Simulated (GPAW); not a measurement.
Write an ASE script for GPAW 26.7.0 that does the following.

```yaml
Task: relaxation of cell and atoms
Functional: revPBE
Dispersion: D3(BJ)
Potentials_or_basis: the program's PAW data sets (release 1.2.1) made for this functional
Cutoff: 800 eV
Basis: pw
k_mesh: 9 × 9 × 9
Occupations: fermi-dirac, width 0.05 eV
Spin: no spin polarisation
Maxiter: 150
Optimizer: BFGS
Fmax: 0.02 eV/Å
Max_steps: 60
Convergence: density=1e-05 forces=0.0001
```

YN:

```xyz
2
Lattice="0.0000 2.6480 2.6480 2.6480 0.0000 2.6480 2.6480 2.6480 0.0000" Properties=species:S:1:pos:R:3 pbc="T T T"
Y     0.0000    0.0000    0.0000
N     1.3240    1.3240    1.3240
```

The cell comes from a database or a generator and needn't be the stable form of this composition.

These files were run (other wordings do the same):

run.py

```python
from ase import Atoms
from ase.calculators.mixing import SumCalculator
from ase.filters import FrechetCellFilter
from ase.io import write
from ase.optimize import BFGS
from dftd3.ase import DFTD3
from gpaw import GPAW, PW

atoms = Atoms(['Y', 'N'],
              cell=[[0.0, 2.647993, 2.647993],
                    [2.647993, 0.0, 2.647993],
                    [2.647993, 2.647993, 0.0]],
              scaled_positions=[[0.0, 0.0, 0.0],
                                [0.25, 0.25, 0.25]],
              pbc=True)

calc = GPAW(mode=PW(800),
            xc='revPBE',
            kpts={'size': (9, 9, 9), 'gamma': True},
            occupations={'name': 'fermi-dirac', 'width': 0.05},
            nbands=18,
            convergence={'density': 1e-05, 'forces': 0.0001},
            maxiter=150,
            txt='gpaw.txt')
atoms.calc = SumCalculator([calc, DFTD3(method='revpbe', damping='d3bj')])
opt = BFGS(FrechetCellFilter(atoms), trajectory='relax.traj', logfile='-')
done = opt.run(fmax=0.02, steps=60)
calc.write('gs.gpw')
write('result.traj', atoms)
print('Converged:', done)
print('Cell:', atoms.cell.cellpar().round(4))
print('Volume:', round(atoms.get_volume(), 4))
print(atoms.get_scaled_positions().round(5))
```

Potentials or basis: the program's PAW data sets (release 1.2.1) made for this functional, pw.

Command:

```console
$ OMP_NUM_THREADS=1 python run.py
```

It gave:

- Relaxed volume: 17.80 Å³/atom
- Relaxed cell: a = 3.693 Å, b = 3.693 Å, c = 3.693 Å, α = 60.00°, β = 60.00°, γ = 60.00°
- Space group after relaxing (to 0.05 Å): F-43m (No. 216)
- Energy gained by relaxing: 8.9 meV/atom
- Ionic steps: 3
- Pressure after relaxing: 0.1 GPa
- Band gap on the k mesh: 2.27 eV, indirect (least direct gap 2.40 eV)
- Dispersion energy per atom: -0.483 eV

Caveat: the real-space grid changes only in steps as the cell moves; an odd mesh through Γ misses points on the zone boundary, where band edges often lie.

It took 49 s on 1 thread of Arm Neoverse V2, on a shared host, peak memory 0.21 GiB.
